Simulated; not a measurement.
# BW: equation of state with PBE

The system is BW.

```
W B
1.0
     1.58091   -4.24112    0.00000
     1.58091    4.24112    0.00000
     0.00000    0.00000    3.09513
W B
2 2
Direct
  0.14461 0.85539 0.25000
  0.85539 0.14461 0.75000
  0.43898 0.56102 0.25000
  0.56102 0.43898 0.75000
```

The cell comes from a database or a generator and needn't be the stable form of this composition.

| Property | Result |
| --- | --- |
| Program | unnamed code |
| Task | equation of state |
| Functional | PBE |
| Potentials or basis | built-in PAW |
| Cutoff | 420 eV |
| Density cutoff | 1680 eV |
| k mesh | 9 × 9 × 9 |
| Occupations | fermi-dirac, width 0.05 eV |
| Spin | no spin polarisation |

```
Equilibrium volume                        : 10.49 Å³/atom
Bulk modulus at fixed shape and positions : 343 GPa
Pressure derivative of the bulk modulus   : 4.2
```

Energy against volume, from the lowest point:
```
volume (Å³/atom)  energy (meV/atom)
           9.754              61.92
           9.961              30.40
          10.169              10.30
          10.376               0.50
          10.584               0.00
          10.791               7.89
          10.999              23.37
```

All runs of the series together: 24 s on 2 threads of Arm Neoverse V1, with other jobs on the host.

Caveat: the cell was scaled at fixed shape and fractional positions, which overstates the stiffness of a crystal with free parameters, most of all of layers and chains. Spin-orbit coupling is left out, which matters for the levels of W.
